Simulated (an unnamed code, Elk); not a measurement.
**Core levels of InTe**

```
In Te
1.0
     3.61000    0.00000    0.00000
     0.00000    3.61000    0.00000
     0.00000    0.00000    3.61000
In Te
1 1
Direct
  0.00000 0.00000 0.00000
  0.50000 0.50000 0.50000
```

Atoms are numbered in the order listed.

The cell comes from COD entry 1537671, which wasn't checked; take it as a given geometry.

Level of theory: DFT, PBE, all-electron APW+lo, Dirac cores, scalar-relativistic bands (Elk 11.2.3 with local patches).

Numerical set-up: a Γ-centred 9×9×9 k mesh, Fermi–Dirac smearing of 0.0816 eV, R·Kmax = 8 on the mean sphere radius, lmax = 10, no spin polarisation; the unnamed code's LAPW agrees with Elk's plain run of this crystal in finding no gap (where the two part, Elk's levels and gaps are left out).

Levels are Kohn–Sham eigenvalues in eV below the Fermi level. Cores are solved by the Dirac equation on point nuclei, without Breit or QED terms; the bands are scalar-relativistic. These are initial-state values: measured binding energies are usually larger (except deep s levels of the heaviest atoms), while splittings and shifts carry over better.

Te2 (sphere radius 2.60 bohr, 50.01 e inside): 1s 31602.5, 2s 4840.8, 2p1/2 4535.0, 2p3/2 4260.5, 3s 959.66, 3p1/2 833.98, 3p3/2 782.81, 3d3/2 561.20, 3d5/2 550.51, 4s 159.62, 4p1/2 116.44, 4p3/2 106.73

**Question.** List the core levels of In1.

**Answer.** 1s 27733.3, 2s 4148.0, 2p1/2 3867.9, 2p3/2 3657.0, 3s 783.93, 3p1/2 670.91, 3p3/2 632.82, 3d3/2 433.00, 3d5/2 425.19, 4s 115.55.

**Question.** What are the spin–orbit splittings of the core shells of In1?

**Answer.** 2p 210.9 eV, 3p 38.1 eV, 3d 7.8 eV.

Shifts from these values (positive: deeper below the Fermi level) under changes of the run:

| change | In1 1s (eV) | In1 4s (eV) | Te2 1s (eV) | Te2 4p3/2 (eV) |
| --- | --- | --- | --- | --- |
| functional revPBE | ? | +0.06 | ? | +0.07 |
| volume scaled by 0.9405 | +0.03 | +0.06 | +0.11 | +0.14 |
| volume scaled by 1.03 | -0.01 | -0.03 | -0.05 | -0.06 |
| functional AM05 | -31.04 | -0.31 | -33.40 | -0.24 |
| volume scaled by 1.06 | -0.04 | -0.06 | -0.10 | -0.12 |
| volume scaled by 0.97 | +0.01 | +0.03 | +0.06 | +0.07 |

**Question.** Give the missing entry: row "functional revPBE", column "In1 1s (eV)".

**Answer.** +1.14.

**Question.** Give the missing entry: row "functional revPBE", column "Te2 1s (eV)".

**Answer.** +1.21.

Wall times with 2 atoms in the input: unnamed code, 24 s. They ran on one thread of various Arm Neoverse and Intel Xeon processors (where recorded). Each time covers all that its run computed. Some hosts were shared, so the times are rough. The unnamed code was a development build.
